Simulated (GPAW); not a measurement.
Crystal: TiSi.

```xyz
2
Lattice="1.8162 -2.1176 0.0000 1.8162 2.1176 0.0000 0.0000 0.0000 3.8039" Properties=species:S:1:pos:R:3 pbc="T T T"
Ti    1.8162    0.0000    0.0000
Si    0.0000    0.0000    1.9020
```

The cell comes from a database or a generator and needn't be the stable form of this composition.

```yaml
Program: GPAW 26.7.0
Task: relaxation of cell and atoms
Functional: r2SCAN
Potentials_or_basis: GPAW PAW data sets (gpaw-data 1.2.1)
Cutoff: 600 eV
Basis: pw
k_mesh: 7 × 7 × 5
Occupations: fermi-dirac, width 0.05 eV
Spin: no spin polarisation
```

At the start: pressure -1.8 GPa; volume 14.63 Å³/atom.

Question: How do energy, volume and symmetry change on relaxing?

Answer: Over 6 steps the energy falls by 3.8 meV/atom and the volume is 14.39 Å³/atom (-1.6 %); space group Cmmm (No. 65, to 0.05 Å).

Step by step:
| step | energy change (eV) | largest force (eV/Å) | pressure (GPa) | volume (Å³) |
| --- | --- | --- | --- | --- |
| 1 | 0.0000 | 0.0000 | -1.75 | 29.26 |
| 2 | -0.0016 | 0.0000 | -1.32 | 29.16 |
| 3 | -0.0052 | 0.0000 | 0.93 | 28.66 |
| 4 | -0.0058 | 0.0000 | 0.84 | 28.67 |
| 5 | -0.0076 | 0.0000 | 0.03 | 28.78 |
| 6 | -0.0076 | 0.0000 | 0.00 | 28.78 |

Final structure:
```xyz
2
Lattice="1.8323 -2.0642 0.0000 1.8323 2.0642 0.0000 0.0000 0.0000 3.8052" Properties=species:S:1:pos:R:3 pbc="T T T"
Ti    1.8323    0.0000    0.0000
Si    0.0000    0.0000    1.9026
```

Caveat: the real-space grid changes only in steps as the cell moves; the PAW data sets were made with another functional, which shifts forces and pressure a little.

Run time: the r2SCAN cell relaxation behind this (2 atoms in its input) needed 2.4 min (wall time) on one thread of Intel Xeon 6975P-C (Granite Rapids). The host was shared with other jobs, which can slow a run.
